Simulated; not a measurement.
**Debugging a calculation of Mn₃Al**

Someone meant to compute Mn₃Al with PBE, plane waves and PAW and wrote this input.

```yaml
crystal:
  lattice:
    - [0.0, 1.512402683, 1.512402683]
    - [1.512402683, 0.0, 1.512402683]
    - [1.512402683, 1.512402683, 0.0]
  atoms:
    - { symbol: Mn, position: [0.75, 0.75, 0.75], spin: 1.12 }
    - { symbol: Mn, position: [0.25, 0.25, 0.25], spin: 1.12 }
    - { symbol: Mn, position: [0.0, 0.0, 0.0], spin: 0.95 }
    - { symbol: Al, position: [0.5, 0.5, 0.5] }
basis:
  ecutwfc: 420
kpoints:
  mp_grid: { grid: [12, 12, 12] }
hamiltonian:
  xc: pbe
scf:
  occupations: { method: gaussian, width: 0.1 }
  max_iter: 53
output:
  forces: true
  stress: true
  eigenvalues: true
  populations: true
magnetization:
  spin_polarized: true
```

Command:

```bash
dft run input.yaml --threads 1 --pin off --max-ram 2560MiB --backend cpu --events-out ev --progress --plain --runs-dir out
```

Output, shortened (HF is the Harris–Foulkes energy, dr2 the density residual in eV):

```text
Pseudopotential: Mn, paw, valence charge 15, recommended cutoff 420 eV (normal)
Pseudopotential: Al, paw, valence charge 3, recommended cutoff 420 eV (normal)
Crystal: 4 atoms, lattice volume = 6.919 Å³
Basis set: ecut = 420 eV, 137 PW (Γ), exchange–correlation on 30×30×30 points (8 copies of the dense FFT grid, shifted against one another)
Bands: 31, of which v1, the nominal top of the filled ones, is band 24 counted from 1 (23 counted from 0)
Symmetry: 48 space group operations
Space group: Fm-3m (ITA 225), of the structure as read, at distance tolerance 1.9e-5 Å
k-points: 72 of 1728
Initial density: superposition of atomic densities
Starting moments: Σ|m| = 3.19 μB on 3 of 4 sites
SCF iter   1: HF=-11179.525449 eV  Δρ=8.74e-1 (↑5.83e-1 ↓8.74e-1) dr2=4.42e1  dr2_m=4.73e0  M=0.117 μB ∫|m|=0.118 μB
SCF iter   2: HF=-11396.488355 eV  Δρ=6.42e-1 (↑4.23e-1 ↓6.42e-1) dr2=2.60e1  dr2_m=2.48e0  M=0.059 μB ∫|m|=0.060 μB
SCF iter   3: HF=-11779.872887 eV  Δρ=3.11e-1 (↑2.89e-1 ↓3.11e-1) dr2=1.20e1  dr2_m=6.05e-2  M=0.067 μB ∫|m|=0.067 μB
SCF iter   4: HF=-11823.167235 eV  Δρ=1.53e-1 (↑1.48e-1 ↓1.53e-1) dr2=3.25e0  dr2_m=6.81e-3  M=0.024 μB ∫|m|=0.024 μB
   ...
SCF iter  12: HF=-11839.076786 eV  Δρ=1.69e-5 (↑1.55e-5 ↓1.69e-5) dr2=3.57e-8  dr2_m=5.98e-11  M=0.000 μB ∫|m|=0.000 μB
SCF iter  13: HF=-11839.076786 eV  Δρ=7.48e-6 (↑7.48e-6 ↓7.43e-6) dr2=6.66e-9  dr2_m=1.83e-12  M=0.000 μB ∫|m|=0.000 μB
SCF iter  14: F=-11839.076786 eV  HF=-11839.076786 eV  Δρ=1.02e-6 (↑9.95e-7 ↓1.02e-6) dr2=1.10e-10  dr2_m=4.13e-14  M=0.000 μB ∫|m|=0.000 μB
Error: refused after 14 iterations: one_centre_occupation = 3.71e0 (threshold 2.00e0); read on the Al atom at site 3 (counted from 0), in its partial waves of l = 2. The loop had accepted its state. The figure is how many electrons the atom's PAW partial-wave expansion lays in one spin orbital inside its sphere …
```

**Question.** What is wrong, and how is it cured?

**Answer.** The fault is lattice vectors converted from bohr twice. Every length is 0.529 of its true value, so the cell is crushed to 15 % of its volume. The cure is the vectors in angstrom.

Mended input, as a difference (which also takes the iteration limit of the reference run):

```diff
 crystal:
   lattice:
-    - [0.0, 1.512402683, 1.512402683]
-    - [1.512402683, 0.0, 1.512402683]
-    - [1.512402683, 1.512402683, 0.0]
+    - [0.0, 2.858028, 2.858028]
+    - [2.858028, 0.0, 2.858028]
+    - [2.858028, 2.858028, 0.0]
   atoms:
-    - { symbol: Mn, position: [0.75, 0.75, 0.75], spin: 1.12 }
-    - { symbol: Mn, position: [0.25, 0.25, 0.25], spin: 1.12 }
-    - { symbol: Mn, position: [0.0, 0.0, 0.0], spin: 0.95 }
+    - { symbol: Mn, position: [0.75, 0.75, 0.75], spin: 1.22 }
+    - { symbol: Mn, position: [0.25, 0.25, 0.25], spin: 1.22 }
+    - { symbol: Mn, position: [0.0, 0.0, 0.0], spin: 1.05 }
 scf:
-  max_iter: 53
```

The mended run converges, with a pressure of -0.51 GPa, no gap, site moments (μB) Mn +1.02 (×2), Mn +0.87.

The mended run took 9.5 s on 1 thread of AMD EPYC 9R45 96-Core Processor (Zen 5), on a shared host, peak memory 0.54 GiB.